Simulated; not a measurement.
**LaTe: equation of state with Slater exchange only**

The system is LaTe.

```xyz
2
Lattice="0.0000 3.2180 3.2180 3.2180 0.0000 3.2180 3.2180 3.2180 0.0000" Properties=species:S:1:pos:R:3 pbc="T T T"
La    0.0000    0.0000    0.0000
Te    3.2180    3.2180    3.2180
```

```yaml
Program: an electronic-structure code
Task: equation of state
Functional: Slater exchange only
Potentials_or_basis: all-electron LAPW, non-relativistic
Basis_error_allowed: 0.0005 eV/atom
k_mesh: 7 × 7 × 7
Occupations: fermi-dirac, width 0.025 eV
Spin: collinear spin, ferromagnetic start
Starting_moments: "[0.5, 0.0] μB"
```

```
Equilibrium volume : 35.40 Å³/atom (rough: see the caveat)
Bulk modulus       : 47 GPa (rough)
```

Energy against volume, from the lowest point:
| volume (Å³/atom) | energy (meV/atom) |
| --- | --- |
| 31.325 | 87.13 |
| 31.991 | 58.58 |
| 32.658 | 36.45 |
| 33.324 | 20.09 |
| 33.991 | 8.90 |
| 34.657 | 2.37 |
| 35.324 | 0.00 |

All runs of the series together: 94 s on 2 threads of Arm Neoverse V1 (shared host).

Caveat: the minimum lies near or beyond the end of the volumes run; relativity is left out, which matters for the heavier elements; the starting moments weren't kept. The run has no spin-orbit coupling, so splittings on La, Te are missing.
